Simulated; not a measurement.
EuCd2Sb2:

```xyz
5
Lattice="4.7439 0.0000 0.0000 -2.3720 4.1084 0.0000 0.0000 0.0000 7.7045" Properties=species:S:1:pos:R:3 pbc="T T T"
Eu    0.0000    0.0000    0.0000
Sb    0.0000    2.7389    1.8921
Sb    2.3720    1.3695    5.8124
Cd    0.0000    2.7389    4.8900
Cd    2.3720    1.3695    2.8145
```

The cell is a database's computed one.

- Program: an electronic-structure code
- Task: relaxation of cell and atoms
- Functional: BLYP
- Dispersion: D4
- Potentials or basis: built-in PAW
- Cutoff: 420 eV (not typed: the program's choice for these potentials)
- k mesh: 7 × 7 × 4
- Occupations: fermi-dirac, width 0.05 eV
- Spin: collinear spin, ferromagnetic start
- Starting moments: [7.0, 0.0, 0.0, 0.0, 0.0] μB

At the start: volume 30.03 Å³/atom.

**Question.** How do energy, volume and symmetry change on relaxing?

**Answer.** It ends after 5 steps and the volume is 29.66 Å³/atom (-1.3 %); space group P-3m1 (No. 164, to 0.05 Å); moment 6.96 μB per cell.

The path:
```tsv
step	energy change (eV)	largest force (eV/Å)	volume (Å³)
1	0.0000	0.2078	150.16
2	-0.0106	0.1579	148.41
3	-0.0148	0.0161	148.46
4	-0.0150	0.0040	148.28
5	-0.0144	0.0041	148.28
```

Final structure:
```
Eu Sb Cd
1.0
     4.75070    0.00000    0.00000
    -2.37535    4.11422    0.00000
     0.00000    0.00000    7.58617
Eu Sb Cd
1 2 2
Direct
  0.00000 0.00000 0.00000
  0.33333 0.66667 0.23937
  0.66667 0.33333 0.76063
  0.33333 0.66667 0.63451
  0.66667 0.33333 0.36549
```

Caveat: the plane-wave basis is chosen anew once the cell has moved, so the energies of steps on either side of that aren't comparable; a cell with one magnetic atom can't hold antiferromagnetic order, which such compounds often take; without U or exact exchange the f levels are misplaced, which can close gaps and shift moments and volumes; the PAW data sets come from PBE, with cores solved anew for the run's functional, which leaves a small shift of forces and pressure.

Timing: the BLYP+D4 cell relaxation behind this (5 atoms in its input) took 21 s (wall time) on 2 threads of AMD EPYC 9R45 (Zen 5), with a peak memory of 0.84 GiB. Launch command: `dft run input.yaml --threads 2 --pin off --max-ram 5632MiB --backend cpu --events-out ev --progress --plain --runs-dir out`. The host was shared, so the time is rough. The program was a development build.
